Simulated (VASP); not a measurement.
# CsI (Fm-3m) in VASP: further runs

The runs below take CsI through single point, with PBEsol.

Program: VASP 6.6.1. These are calculated values, not measurements. Logs are shortened: lines on timing, memory, paths and dates and some standing lists are left out, and cuts for length are marked.

### Step 1. Starting point

Symmetry: Fm-3m, No. 225, cubic system. The conventional cell has a = 7.810 Å, b = 7.810 Å, c = 7.810 Å, α = 90.00°, β = 90.00°, γ = 90.00°. Cs (site symmetry m-3m) has 6 I at 3.91 Å as nearest neighbours. I (site symmetry m-3m) has 6 Cs at 3.91 Å as nearest neighbours.

The cell comes from a database or a generator and needn't be the stable form of this composition.

### Step 2. Single point, PBEsol

Input file INCAR:

```
PREC     = Normal         # precision mode
ENCUT    = 460            # plane-wave cutoff, eV
EDIFF    = 1E-6           # SCF threshold, eV
ISMEAR   = 0              # smearing method
SIGMA    = 0.05           # smearing width, eV
LREAL    = F              # projectors in reciprocal space
LASPH    = T              # aspherical terms in the spheres
NELM     = 100            # most SCF steps
ALGO     = Normal         # electronic algorithm
ISIF     = 2              # what is computed and relaxed
LWAVE    = F              # write WAVECAR
LCHARG   = F              # write CHGCAR
GGA      = PS             # functional
ADDGRID  = F
```

Input file KPOINTS:

```
regular mesh
0
Gamma
  4 4 4
```

Input file POSCAR:

```
CsI
1.0
    0.0000000000      3.9050812520      3.9050812520
    3.9050812520      0.0000000000      3.9050812520
    3.9050812520      3.9050812520      0.0000000000
Cs I
1 1
Direct
    0.0000000000      0.0000000000      0.0000000000
    0.5000000000      0.5000000000      0.5000000000
```

Potentials or basis: VASP PAW PBE potentials, release 64 (Cs_sv, I).

Started as:

```bash
cat potpaw_PBE.64/Cs_sv/POTCAR potpaw_PBE.64/I/POTCAR > POTCAR
mpirun -np 1 vasp_std > vasp.out
```

OUTCAR:

```text
PREC = Normal
   ENCUT = 460
   EDIFF = 1E-6
   ISMEAR = 0
   LREAL = F
   LASPH = T
   NELM = 100
   ISIF = 2
   GGA = PS

 Found      8 irreducible k-points:

 Following reciprocal coordinates:
            Coordinates               Weight
  0.000000  0.000000  0.000000      1.000000
  0.250000  0.000000  0.000000      8.000000
  0.500000  0.000000  0.000000      4.000000
  0.250000  0.250000  0.000000      6.000000
  0.500000  0.250000  0.000000     24.000000
 -0.250000  0.250000  0.000000     12.000000
   k-points           NKPTS =      8   k-points in BZ     NKDIM =      8   number of bands    NBANDS=     12
   number of dos      NEDOS =    301   number of ions     NIONS =      2
   total plane-waves  NPLWV =  27000
   dimension x,y,z NGX =    30 NGY =   30 NGZ =   30
   dimension x,y,z NGXF=    60 NGYF=   60 NGZF=   60
   ions per type =               1   1
   NGX,Y,Z   is equivalent  to a cutoff of   9.03,  9.03,  9.03 a.u.
   NGXF,Y,Z  is equivalent  to a cutoff of  18.06, 18.06, 18.06 a.u.
 SYSTEM =  unknown system
   PREC   = normal    normal or accurate (medium, high low for compatibility)
   ISTART =      0    job   : 0-new  1-cont  2-samecut
   ICHARG =      2    charge: 1-file 2-atom 10-const
   ISPIN  =      1    spin polarized calculation?
   LNONCOLLINEAR =      F non collinear calculations
   LSORBIT =      F    spin-orbit coupling
   LASPH  =      T    aspherical Exc in radial PAW
   ENCUT  =  460.0 eV  33.81 Ry    5.81 a.u.   9.66  9.66  9.66*2*pi/ulx,y,z
   NELM   =    100;   NELMIN=  2; NELMDL= -5     # of ELM steps
   EDIFF  = 0.1E-05   stopping-criterion for ELM
   LREAL  =      F    real-space projection
   EDIFFG = 0.1E-04   stopping-criterion for IOM
   NSW    =      0    number of steps for IOM
   IBRION =     -1    ionic relax: 0-MD 1-quasi-New 2-CG
   NFREE  =      0    steps in history (QN), initial steepest desc. (CG)
   ISIF   =      2    stress and relaxation
   ISYM   =      2    0-nonsym 1-usesym 2-fastsym
   POTIM  = 0.5000    time-step for ionic-motion
   TEBEG  =    0.0;   TEEND  =   0.0 temperature during run
   PSTRESS=    0.0 pullay stress
   NELECT =      16.0000    total number of electrons
   NUPDOWN=      -1.0000    fix difference up-down
   EMIN   =  10.00;   EMAX   =-10.00  energy-range for DOS
   EFERMI =   0.00;   METHOD = LEGACY
   ISMEAR =     0;   SIGMA  =   0.05  broadening in eV -4-tet -1-fermi 0-gaus
   EFERMI_NEDOS =   21; number of points for ismear=-14 and -15
   IALGO  =     38    algorithm
   IMIX   =      4    mixing-type and parameters
     AMIX     =   0.40;   BMIX     =  1.00
     AMIX_MAG =   1.60;   BMIX_MAG =  1.00
  volume/ion in A,a.u.               =      59.55       401.87
  Fermi-wavevector in a.u.,A,eV,Ry     =   0.838445  1.584432  9.564767  0.702991
  Thomas-Fermi vector in A             =   1.952501
   LORBIT       =      0    0 simple, 1 ext, 2 COOP (PROOUT), +10 PAW based schemes
   GGA     = PS    functional components
   LHFCALC =     F    Hartree Fock is set to
   AEXX    =    0.0000 exact exchange contribution
   IVDW    =     0    specifies the selected vdW correction
   LEPSILON=     F    determine dielectric tensor
   LRPA    =     F    only Hartree local field effects (RPA)
 non-spin polarized calculation
 Gauss-broadening in eV      SIGMA  =   0.05
  energy-cutoff  :      460.00
  volume of cell :      119.10
 maximum number of plane-waves:      2698
   NGX = 19   NGY = 19   NGZ = 19

 number of electron      16.0000000 magnetization

 Free energy of the ion-electron system (eV)
  ---------------------------------------------------
  ext. energy  EPLUGINS =         0.00000000
  ---------------------------------------------------
  free energy    TOTEN  =        -5.75460424 eV

  energy without entropy =       -5.75460424  energy(sigma->0) =       -5.75460424

 E-fermi :  -0.6061     XC(G=0):  -6.8743

 val. band max:       -0.8506385061   @ k =   0.0000   0.0000   0.0000
 cond. band min:       2.9256535159   @ k =   0.0000   0.0000   0.0000
 fundamental gap:      3.7762920220
 Fermi energy:        -0.6061171015

 k-point     1 :       0.0000    0.0000    0.0000
  band No.  band energies     occupation
      1     -20.7961      2.00000
      2     -11.0687      2.00000
      3      -7.5754      2.00000
      4      -7.5754      2.00000
      5      -7.5754      2.00000
      6      -0.8506      2.00000
      7      -0.8506      2.00000
      8      -0.8506      2.00000
      9       2.9257      0.00000
     10       4.7638      0.00000
     11       4.7638      0.00000
     12       4.7638      0.00000

 k-point     2 :       0.2500    0.0000    0.0000
  band No.  band energies     occupation
      1     -20.7923      2.00000
      2     -11.0877      2.00000
      3      -7.5771      2.00000
      4      -7.5771      2.00000
      5      -7.5556      2.00000
      6      -1.2970      2.00000
      7      -1.0270      2.00000
      8      -1.0270      2.00000
      9       3.9762      0.00000
     10       4.7976      0.00000
     11       5.3310      0.00000
     12       5.3310      0.00000

 k-point     3 :       0.5000    0.0000    0.0000
  band No.  band energies     occupation
      1     -20.7886      2.00000
      2     -11.1065      2.00000
      3      -7.5788      2.00000
      4      -7.5788      2.00000
      5      -7.5361      2.00000
      6      -1.6408      2.00000
      7      -1.1860      2.00000
      8      -1.1860      2.00000
      9       4.9079      0.00000
     10       5.4204      0.00000
     11       6.4658      0.00000
     12       6.4658      0.00000

 k-point     4 :       0.2500    0.2500    0.0000
  band No.  band energies     occupation
      1     -20.7912      2.00000
      2     -11.0741      2.00000
      3      -7.6077      2.00000
      4      -7.6077      2.00000
      5      -7.5732      2.00000
      6      -1.3515      2.00000
      7      -0.9180      2.00000
      8      -0.9180      2.00000
      9       3.9427      0.00000
     10       4.0263      0.00000
     11       5.6460      0.00000
     12       5.9487      0.00000

 k-point     5 :       0.5000    0.2500    0.0000
  band No.  band energies     occupation
      1     -20.7876      2.00000
      2     -11.0728      2.00000
      3      -7.6540      2.00000
      4      -7.6100      2.00000
      5      -7.5944      2.00000
      6      -1.3544      2.00000
      7      -1.1289      2.00000
      8      -1.0697      2.00000
      9       4.2765      0.00000
     10       5.2065      0.00000
     11       6.3631      0.00000
     12       6.5323      0.00000

 k-point     6 :      -0.2500    0.2500    0.0000
  band No.  band energies     occupation
      1     -20.7887      2.00000
      2     -11.0865      2.00000
      3      -7.6483      2.00000
      4      -7.5795      2.00000
      5      -7.5508      2.00000
      6      -1.4824      2.00000
      7      -1.1703      2.00000
      8      -1.0193      2.00000
      9       4.7588      0.00000
     10       4.8704      0.00000
     11       5.7879      0.00000
     12       5.9551      0.00000

 [... further k-points ...]
[... 5 lines left out ...]
  --------------------------------------------------------------------------------------
  -------------------------------------------------------------------------------------
  Total       -0.3940936     -0.3940936     -0.3940936     -0.0000000     -0.0000000      0.0000000
  in kB       -5.3013892     -5.3013892     -5.3013892     -0.0000000     -0.0000000      0.0000000
  external PRESSURE =      -5.3013892 kB  Pullay stress =       0.0000000 kB

 VOLUME and BASIS-vectors are now :
 -----------------------------------------------------------------------------
  energy-cutoff  :      460.00
  volume of cell :      119.10
      direct lattice vectors                 reciprocal lattice vectors
     0.000000000  3.905081252  3.905081252    -0.128038309  0.128038309  0.128038309
     3.905081252  0.000000000  3.905081252     0.128038309 -0.128038309  0.128038309
     3.905081252  3.905081252  0.000000000     0.128038309  0.128038309 -0.128038309

 POSITION                                       TOTAL-FORCE (eV/Angst)
 -----------------------------------------------------------------------------------
      0.00000      0.00000      0.00000         0.000000      0.000000      0.000000
      3.90508      3.90508      3.90508         0.000000      0.000000     -0.000000
 -----------------------------------------------------------------------------------
    total drift:                               -0.000000      0.000000      0.000000

  FREE ENERGIE OF THE ION-ELECTRON SYSTEM (eV)
  ---------------------------------------------------
  free  energy   TOTEN  =        -5.7546042416 eV

  energy  without entropy=       -5.7546042416  energy(sigma->0) =       -5.75460424
```

It took 4.1 s on 1 thread of Intel Xeon 6975P-C (Granite Rapids), shared host; peak memory 0.16 GiB.

These settings aren't checked as converged: the numbers below hold their error.

What came out:

```yaml
Free_energy: -5.7546 eV
Pressure: -0.5 GPa
Band_gap_on_the_k_mesh: 3.78 eV, direct
```

Caveat: the PAW data sets were made with another functional, which shifts forces and pressure a little; spin-orbit coupling is left out, which moves the levels of the heavy elements.

### Step 3. Single point, PBEsol

INCAR is that of step 2.

KPOINTS is that of step 2.

Input file POSCAR:

```
CsI
1.0
    0.0000000000      3.9050812520      3.9050812520
    3.9050812520      0.0000000000      3.9050812520
    3.9050812520      3.9050812520      0.0000000000
Cs I
1 1
Direct
    0.0068730000      0.0052240000      0.0037130000
    0.4739350000      0.5114000000      0.5078310000
```

Potentials or basis: VASP PAW PBE potentials, release 64 (Cs_sv, I).

Started as:

```bash
cat potpaw_PBE.64/Cs_sv/POTCAR potpaw_PBE.64/I/POTCAR > POTCAR
mpirun -np 1 vasp_std > vasp.out
```

Wall time 10 s (1 thread of Intel Xeon 6975P-C (Granite Rapids), shared host); peak memory 0.19 GiB.

These settings aren't checked as converged: the numbers below hold their error.

Results:

| Property | Result |
| --- | --- |
| Free energy | -5.7465 eV |
| Pressure | -0.5 GPa |
| Largest force | 0.103 eV/Å |
| Band gap on the k mesh | 3.78 eV, direct |

Caveat: the PAW data sets were made with another functional, which shifts forces and pressure a little; spin-orbit coupling is left out, which moves the levels of the heavy elements.

### Step 4. Single point, PBEsol

INCAR: that of step 3 with these lines changed.

```diff
@@ -1,2 +1,2 @@
-PREC     = Normal         # precision mode
+PREC     = Accurate       # precision mode
 ENCUT    = 460            # plane-wave cutoff, eV
@@ -5,3 +5,3 @@
 SIGMA    = 0.05           # smearing width, eV
-LREAL    = F              # projectors in reciprocal space
+LREAL    = Auto         
 LASPH    = T              # aspherical terms in the spheres
```

KPOINTS is that of step 3.

Input file POSCAR:

```
CsI
1.0
    0.0000000000      3.9050812520      3.9050812520
    3.9050812520      0.0000000000      3.9050812520
    3.9050812520      3.9050812520      0.0000000000
Cs I
1 1
Direct
    0.0000000000      0.0000000000      0.0000000000
    0.5000000000      0.5000000000      0.5000000000
```

Started as:

```bash
cat potpaw_PBE.64/Cs_sv/POTCAR potpaw_PBE.64/I/POTCAR > POTCAR
mpirun -np 1 vasp_std > vasp.out
```

Run time: 7.7 s. Hardware: 1 thread of Intel Xeon 6975P-C (Granite Rapids), shared host; peak memory 0.22 GiB.

These settings aren't checked as converged: the numbers below hold their error.

Results:

```
Free energy            : -5.7550 eV
Pressure               : -0.5 GPa
Band gap on the k mesh : 3.78 eV, direct
```

Caveat: the PAW data sets were made with another functional, which shifts forces and pressure a little; spin-orbit coupling is left out, which moves the levels of the heavy elements.

### Step 5. For comparison

An earlier run on the cell as given: functional PBE; potentials or basis VASP PAW PBE potentials, release 64 (Cs_sv, I); cutoff 520 eV; k mesh 6 × 6 × 6; occupations fermi-dirac, width 0.05 eV; no spin polarisation.

- Pressure: 0.2 GPa
- Band gap on the k mesh: 3.90 eV, direct
